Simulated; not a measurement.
Bands of NbN

```xyz
4
Lattice="3.0170 0.0000 0.0000 -1.5085 2.6128 0.0000 0.0000 0.0000 5.5800" Properties=species:S:1:pos:R:3 pbc="T T T"
Nb    0.0000    1.7419    0.0000
Nb    1.5085    0.8709    2.7900
N     0.0000    1.7419    2.1483
N     1.5085    0.8709    4.9383
```

Atoms are numbered in the order listed.

The cell is a database entry far from equilibrium at this level of theory, probably a faulty or high-pressure entry; it serves as a test geometry alone.

These are results of an electronic-structure code, DFT, PBE, all-electron LAPW, scalar-relativistic, not measurements.

Settings: a Γ-centred 16×16×8 k mesh, Fermi–Dirac smearing of 0.05 eV, basis error target 1 meV/atom, no spin polarisation.

Points in fractions of the reciprocal vectors of this cell: Γ (0, 0, 0), M (0.5, 0, 0), K (0.333, 0.333, 0), A (0, 0, 0.5), L (0.5, 0, 0.5), H (0.333, 0.333, 0.5). The path joins them by straight lines in the order Γ–M–K–Γ–A–L–H–A–L; legs that retrace an earlier one aren't tabulated. Energies are in eV from the Fermi level.

Problem. Is there a gap?

Solution. none: bands cross the Fermi level, a metal.

Problem. List the levels between -14 and 4.5 eV at the symmetry points.

Solution. 
Γ: -7.94, -7.68 (×2), -7.17, -7.16 (×2), -0.06 (×2), 0.23, 1.82 (×2), 2.52, 4.47
M: -8.21, -7.79, -6.30, -5.54, -4.94, -4.78, -1.57, -1.07, 1.07, 1.52, 1.80, 2.74, 3.73, 4.21
K: -7.68, -6.21 (×2), -5.52, -5.12 (×2), -2.38, -1.40 (×2), -1.24, 2.74, 2.82
A: -7.91 (×2), -7.44 (×4), 0.91 (×4), 2.18 (×2)
L: -8.30 (×2), -5.59 (×2), -5.21 (×2), -0.56 (×2), 2.04 (×2), 2.12 (×2), 3.22 (×2)
H: -6.95 (×2), -6.72 (×2), -4.82 (×2), -1.83 (×2), 1.00 (×2), 2.52 (×2), 2.95 (×2)

Cost: a run of the calculation behind this (4 atoms in its input) needed 2.2 min of wall time on one thread (processor not recorded). The program was a development build.
